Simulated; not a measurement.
A first try at a check of forces and pressure against finite differences of Mg3Zr (distorted cell), using the program's Python interface.

The script, `fdcheck_mg3zr.py`:
```python
# -*- coding: utf-8 -*-
"""Do the forces of Mg3Zr match the slope of the free energy with displaced atoms."""

from dataclasses import dataclass

import dft as az
import numpy as np


@dataclass(frozen=True)
class Settings:
    functional: str = "PBEsol"
    smearing: str = "fermi_dirac"
    smearing_width: int = 300
    max_iterations: int = 80
    cutoff_ev: int = 540
    mesh: tuple[int, ...] = (4, 4, 4)
    scf_tol: float = 1e-09


settings = Settings()

vectors0 = np.array([
    [-0.0052, 3.50174, 3.54235],
    [3.50401, 0.01633, 3.52082],
    [3.55945, 3.53565, -0.03912],
])
sites = [
    ("Mg", (0.9719, 0.97944, 0.04585)),
    ("Mg", (0.25452, 0.25756, 0.26152)),
    ("Mg", (0.69856, 0.78229, 0.73613)),
    ("Zr", (0.54132, 0.44745, 0.53927)),
]


def build(cell):
    crystal = az.Crystal(lattice=az.Lattice.of(cell))
    for symbol, position in sites:
        crystal = crystal.atom(symbol, position)
    return crystal

def solve(crystal):
    return (
        crystal.calculation()
        .functional(settings.functional)
        .occupations(settings.smearing, width=settings.smearing_width)
        .scf(max_iterations=settings.max_iterations)
        .basis(settings.cutoff_ev, xc_grid=2)
        .kpoints(*settings.mesh)
        .scf(tolerance=settings.scf_tol)
        .forces()
        .stress()
        .run(threads=1)
    ).report


centre = solve(build(vectors0))
start = build(vectors0)
# move one atom both ways along a Cartesian axis
print(f"force on atom 3 along x: analytic {centre['forces_ev_ang'][3][0]:.4f} eV/A")
for h in (0.004, 0.016):
    shift = np.eye(3)[0] * h @ np.linalg.inv(vectors0)
    plus, minus = (solve(start.move(3, to=np.array(sites[3][1]) + sign * shift))["lagrangian_ev"] for sign in (1, -1))
    print(f"  step {h} A: numerical {-(plus - minus) / (2 * h):.4f} eV/A")
# P = -dF/dV; the difference feels the change of the plane-wave count with the cell
volume = abs(np.linalg.det(vectors0))
larger, smaller = (solve(build(vectors0 * (1 + sign * 0.005) ** (1 / 3)))["lagrangian_ev"] for sign in (1, -1))
numerical = -(larger - smaller) / (0.01 * volume) * 160.21766
print(f"pressure: analytic {np.trace(centre['stress_gpa']) / 3:.3f}, numerical {numerical:.3f} GPa")
```

```console
$ python fdcheck_mg3zr.py
DeckWarning: output.stress: scf.convergence.dr2_threshold = 1e-9 eV is looser than the 4e-10 eV advised for a printed stress (1e-10 eV for each atom of the cell: 4). What an SCF threshold leaves in a stress goes as its square root, and in the free energy as the threshold itself, and one threshold admits the most on a small cell: of the crystals measured, under no hybrid functional and no lock of the moments, on runs that ended without the residual-converged pass, on stresses that held no estimate of that error, the worst erred by over 100 MPa in a component at 1e-7 eV an atom and by under 5 at 1e-10. Set scf.convergence.dr2_threshold to 4e-10 eV or tighter. The threshold is an SCF's pass mark: one that does not reach it within its budget of iterations ends unconverged, or closes short of it on a stop that the run arms, and scf.convergence.dr2_threshold's page says what that costs each kind of run
Traceback (most recent call last):
  File "fdcheck_mg3zr.py", line 57, in <module>
    centre = solve(build(vectors0))
  File "fdcheck_mg3zr.py", line 53, in solve
    .run(threads=1)
     ~~~^^^^^^^^^^^
  ...
```
(Warnings from the package without file and line; library frames cut from the traceback.)

Why does it end like this?

The fault: the width is in eV, and a temperature in kelvin was typed. The change:

```diff
--- before
+++ after
@@ -13,3 +13,3 @@
     smearing: str = "fermi_dirac"
-    smearing_width: int = 300
+    smearing_width: float = 0.1
     max_iterations: int = 80
```

With that change:

```console
$ python fdcheck_mg3zr.py
DeckWarning: output.stress: scf.convergence.dr2_threshold = 1e-9 eV is looser than the 4e-10 eV advised for a printed stress (1e-10 eV for each atom of the cell: 4). What an SCF threshold leaves in a [...]
force on atom 3 along x: analytic 0.6668 eV/A
  step 0.004 A: numerical 0.6668 eV/A
  step 0.016 A: numerical 0.6668 eV/A
pressure: analytic 0.722, numerical 0.723 GPa
```
(Warnings from the package without file and line, shortened.)

What to keep in mind:
- For a metal this k-point mesh is coarse: on a finer one energies can move by several to tens of meV an atom and pressures by half a GPa or more, differences at one mesh by less.
- Pressure is positive in compression.
- The cell is a database structure, distorted on purpose.
- The central difference errs as the square of the step, so the shorter step is the fairer test; what remains comes from the finite grid and the SCF threshold.
- Finished in 80 s on 1 thread of Arm Neoverse V1, on a shared host, peak memory 0.45 GiB.
